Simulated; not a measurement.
LiHF2:

```xyz
4
Lattice="1.4670 0.8470 4.3667 -1.4670 0.8470 4.3667 0.0000 -1.6939 4.3667" Properties=species:S:1:pos:R:3 pbc="T T T"
F     0.0000    0.0000    7.6858
F     0.0000    0.0000    5.4143
Li    0.0000    0.0000    0.0000
H     0.0000    0.0000    6.5500
```

The cell comes from a database or a generator and needn't be the stable form of this composition.

| Property | Result |
| --- | --- |
| Program | unnamed code |
| Task | single point |
| Functional | PBE |
| Potentials or basis | all-electron LAPW, scalar-relativistic |
| Cutoff | 651 eV (chosen from the basis error) |
| Basis error allowed | 0.001 eV/atom |
| k mesh | 11 × 11 × 11 |
| Occupations | fermi-dirac, width 0.05 eV |
| Spin | no spin polarisation |

On this cell: pressure 4.6 GPa; largest force 0.059 eV/Å; band gap on the k mesh 8.45 eV, indirect (least direct gap 8.65 eV).

The same run follows on a disturbed copy (atoms moved at random, drawn with an rms of 0.05 Å):

```xyz
4
Lattice="1.4670 0.8470 4.3667 -1.4670 0.8470 4.3667 0.0000 -1.6939 4.3667" Properties=species:S:1:pos:R:3 pbc="T T T"
F    -0.0820   -0.0173    7.6935
F    -0.0050    0.0110    5.3989
Li   -0.0021   -0.0092   -0.0204
H     0.0321   -0.0186    6.5514
```

Problem. What changes?

Solution. The energy moves by +6.2 meV/atom; pressure 3.8 GPa; largest force 0.501 eV/Å; band gap on the k mesh 8.32 eV, indirect (least direct gap 8.50 eV).

Forces on the atoms (eV/Å):
```
F    0.332  0.008 -0.375
F    0.150 -0.074  0.385
Li  -0.113 -0.007  0.108
H   -0.369  0.074 -0.117
```

Stress tensor (GPa, compression positive):
```
 4.53  0.15 -0.78
 0.15  4.58 -0.33
-0.78 -0.33  2.18
```

Caveats: an odd mesh through Γ misses points on the zone boundary, where band edges often lie.

Time and hardware: of two timed runs behind this (PBE single point; inputs of 4 atoms), the shorter took 25 s of wall time and the longer 3.5 min, on 2 threads of AMD EPYC 7R43 (Zen 3). Launch command: `dft run input.yaml --threads 2 --pin off --max-ram 6144MiB --backend cpu --events-out ev --progress --plain --runs-dir out`. The hosts were shared, so the times are rough. The program was a development build.
